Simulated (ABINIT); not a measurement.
The system is LuSb.

```
CELL_PARAMETERS angstrom
0.00000 3.03933 3.03933
3.03933 0.00000 3.03933
3.03933 3.03933 0.00000
ATOMIC_POSITIONS crystal
Lu 0.00000 0.00000 0.00000
Sb 0.50000 0.50000 0.50000
```

The cell is a database's computed one.

Base run:

| Property | Result |
| --- | --- |
| Program | ABINIT 10.8.3 (patched build) |
| Functional | HCTH407 |
| Potentials or basis | JTH PAW PBE v2.0 |
| Cutoff | 626 eV |
| k mesh | 8 × 8 × 8 |
| Occupations | fermi-dirac, width 0.05 eV |
| Spin | no spin polarisation |

Its results: band gap on the k mesh none (metal or under the smearing width); pressure 2.1 GPa.

Problem. After a change of settings the same cell gave: band gap on the k mesh none (metal or under the smearing width); pressure 3.3 GPa. Which change was it?
A. functional from HCTH407 to PW91
B. functional from HCTH407 to rPW86PBE
C. functional from HCTH407 to LDA; potentials or basis from JTH PAW PBE v2.0 to JTH PAW LDA v2.0
D. functional from HCTH407 to PBEsol; k mesh from 8 × 8 × 8 to 10 × 10 × 10

Solution. B.

Caveats: the PAW data sets were made with another functional, which shifts forces and pressure a little; spin-orbit coupling is left out, which moves the levels of the heavy elements.

Runs at the PBE level aren't shown here.

Time and hardware: 8 timed runs behind this (inputs of 2 atoms) took 77 s to 6.4 min of wall time each (median 4.9 min), on one thread of Arm Neoverse V1. Of these: PBEsol single point (2 runs), 77 s to 4.2 min each; LDA band structure, 4.9 min; rPW86PBE band structure, 6.3 min; HCTH407 band structure, 6.4 min. Each time covers all that its run computed. The hosts were shared with other jobs, which can slow a run.
